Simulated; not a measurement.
An input (plane waves, PAW) for NaNiO2 that has something wrong with it:

```yaml
crystal:
  lattice:
    - [2.7198258511, -1.459748358, -0.0090038424]
    - [2.7198258511, 1.459748358, -0.0090038424]
    - [-2.01558168, 0.0, 5.2952546592]
  atoms:
    - { symbol: Na, position: [0.5, 0.5, 0.5], spin: 2.0 }
    - { symbol: Ni, position: [0.0, 0.0, 0.0], spin: 3.0 }
    - { symbol: O, position: [0.2857977579, 0.2857977579, 0.8014774592] }
    - { symbol: O, position: [0.7142022421, 0.7142022421, 0.1985225408] }
basis:
  ecutwfc: 420
  ecutrho_ratio: 4
kpoints:
  mp_grid: { grid: [12, 12, 6] }
hamiltonian:
  xc: pbe
  hubbard: { sites: [{ species: Ni, l: d, u_eff: 6.2 }] }
scf:
  occupations: { method: gaussian, width: 0.05 }
  max_iter: 75
output:
  forces: true
  stress: true
```

Launched as:
```sh
dft run input.yaml --threads 4 --pin off --max-ram 7168MiB --backend cpu --events-out ev --progress --plain --runs-dir out
```

Question: What is wrong with it?

Answer: A moment without spin polarisation. Against the sound input: magnetization: {"spin_polarized": true} → null; crystal.atoms[0].spin: 2.0 (the cap on iterations is only a precaution).

What the program printed:

```
Error: inconsistent input (magnetization.spin_polarized): false but per-atom `spin:`, `per_species`, `initial_magnetization`, `magnetic_field`, or `spin_locking` is set
```

The input was refused before any iteration. Cost: 0.03 s on 4 threads of Arm Neoverse V2 (shared host), peak memory 0.03 GiB. The run before the change (PBE+U (U_eff = 6.2 eV on Ni 3d), 420 eV, 12×12×6 mesh) gave:

| run | P (GPa) | gap on the mesh (eV) | cell moment (μB) | largest force component (eV/Å) |
| --- | --- | --- | --- | --- |
| sound | 0.0 | metal | 1.00 | 0.007 |

The chain of runs began from a cell as deposited in COD, expanded in volume.

Of that run: Open d and f shells can converge to several self-consistent states; this is the one that the run reached.
